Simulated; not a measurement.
**Relaxing AgAu**

Computed with DFT PBE, scalar-relativistic, plane waves, PAW. Run with 420 eV cutoff, 8×8×8 k-mesh, Gaussian smearing of 0.10 eV, no spin polarisation.

What was changed: 3 of 6 Ag sites taken by Au, cell and atoms relaxed.

Spin–orbit coupling is left out, which can shift energies with elements as heavy as these.

Command:

```bash
dft run input.yaml --threads 1 --pin off --max-ram 2560MiB --backend cpu --events-out ev --progress --plain --runs-dir out
```

Input:

```yaml
crystal:
  lattice:
    - [-2.0763857747, 2.0763857747, -4.1527715494]
    - [2.0763857747, 4.1527715494, -2.0763857747]
    - [2.0763857747, -2.0763857747, -4.1527715494]
  atoms:
    - { symbol: Au, position: [0.8333333333, 0.3333333333, 0.5] }
    - { symbol: Ag, position: [0.5, 0.0, 0.5] }
    - { symbol: Ag, position: [0.1666666667, 0.6666666667, 0.5] }
    - { symbol: Au, position: [0.6666666667, 0.6666666667, 0.0] }
    - { symbol: Au, position: [0.3333333333, 0.3333333333, 0.0] }
    - { symbol: Ag, position: [0.0, 0.0, 0.0] }
basis:
  ecutwfc: 420
kpoints:
  mp_grid: { grid: [8, 8, 8] }
hamiltonian:
  xc: pbe
scf:
  occupations: { method: gaussian, width: 0.1 }
output:
  forces: true
  stress: true
  eigenvalues: true
relax:
  adjacent_minimum: "off"
  f_tol: 0.015
  max_steps: 60
  cell: { stress_tol: 0.15 }
```

F is the free energy. Steps run on the plane waves of an earlier cell, but the last one, and at times one on the way, on a freshly chosen basis, so a repeated geometry can differ a little in energy.

Steps:

| step | F − F(1) (eV) | largest force component (eV/Å) | V (Å³/atom) | P (GPa) |
| --- | --- | --- | --- | --- |
| 1 | 0.0000 | 0.019 | 17.904 | -0.28 |
| 2 | -0.0003 | 0.016 | 17.788 | 0.46 |
| 3 | -0.0008 | 0.004 | 17.857 | 0.02 |
| 4 | -0.0007 | 0.004 | 17.857 | 0.02 |

Relaxed structure:

```
CELL_PARAMETERS angstrom
-2.07237 2.07237 -4.15786
2.06925 4.14162 -2.07893
2.07518 -2.07518 -4.16067
ATOMIC_POSITIONS crystal
Au 0.83342 0.33316 0.50000
Ag 0.50012 0.99977 0.50000
Ag 0.16654 0.66691 0.50000
Au 0.66619 0.66763 0.00000
Au 0.33379 0.33242 0.00000
Ag 0.99994 0.00011 0.00000
```

It takes space group C2 (No. 5, monoclinic). Conventional cell: a = 5.087 Å, b = 8.783 Å, c = 5.092 Å, α = 90.00°, β = 109.62°, γ = 90.00°. Au (site symmetry 2) has 8 Ag at 2.93 to 2.94 Å and 4 Au at 2.93 to 2.94 Å as nearest neighbours. Ag (site symmetry 2) is surrounded by 7 Au at 2.93 to 2.94 Å and 5 Ag at 2.93 Å. Around Ag (site symmetry 2) lie 7 Au at 2.93 to 2.94 Å and 5 Ag at 2.93 to 2.94 Å. Au (site symmetry 2) is surrounded by 5 Au at 2.92 to 2.94 Å and 7 Ag at 2.93 Å. Au (site symmetry 2) is surrounded by 5 Au at 2.92 to 2.94 Å and 7 Ag at 2.93 to 2.94 Å. Ag (site symmetry 2) is surrounded by 8 Au at 2.93 to 2.94 Å and 4 Ag at 2.93 to 2.94 Å.

The run converged. Time: 7.7 min on 1 thread of Arm Neoverse V2, on a shared host, peak memory 0.94 GiB.